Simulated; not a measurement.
Input and command of a calculation (plane waves; scalar-relativistic PAW potentials unless the input names others):

```yaml
crystal:
  lattice:
    - [0.0, 3.0406061348, 3.0406061348]
    - [3.0406061348, 0.0, 3.0406061348]
    - [3.0406061348, 3.0406061348, 0.0]
  atoms:
    - { symbol: Cu, position: [0.5, 0.5, 0.5] }
    - { symbol: Cu, position: [0.75, 0.75, 0.75] }
    - { symbol: Cu, position: [0.25, 0.25, 0.25] }
    - { symbol: Sn, position: [0.0, 0.0, 0.0] }
basis:
  ecutwfc: 500
kpoints:
  mp_grid: { grid: [12, 12, 12] }
hamiltonian:
  xc: pbe96
scf:
  occupations: { method: gaussian, width: 0.1 }
  max_iter: 80
output:
  forces: true
  eigenvalues: true
  stress: true
```

```bash
dft run input.yaml --threads 1 --pin off --max-ram 2560MiB --backend cpu --events-out ev --progress --plain --runs-dir out
```

Task: What will the program do with this input?

Result: The program refuses it, because of an unknown functional (hamiltonian.xc: "r2scan" → "pbe96"). With the sound run's settings it is accepted.

Abridged log:
```
Error: YAML parse error: error: line 16 column 7: hamiltonian.xc: unknown variant `pbe96`, expected one of `lda`, `lda-pw`, `pw92`, `pbe`, `pbesol`, `rpbe`, `revpbe`, `blyp`, `pbe0`, `revpbe0`, `b3lyp`, `b3lyp5`, `hse06`, `wpbeh`, `hiss`, `lc_wpbe`, `cam_b3lyp`, `hf`, `r2scan`, `r2scanh`, `r2scan0`, `r2scan50`
  --> <input>:16:7
   |
14 |   mp_grid: { grid: [12, 12, 12] }
15 | hamiltonian:
16 |   xc: pbe96
   |       ^ hamiltonian.xc: unknown variant `pbe96`, expected one of `lda`, `lda-pw`, `pw92`, `pbe`, `pbesol`, `rpbe`, `revpbe`, `blyp`, `pbe0`, `revpbe0`, `b3lyp`, `b3lyp5`, `hse06`, `wpbeh`, `hiss`, `lc_wpbe`, `cam_b3lyp`, `hf`, `r2scan`, `r2scanh`, `r2scan0`, `r2scan50`
17 | scf:
18 |   occupations: { method: gaussian, width: 0.1 }
   |
```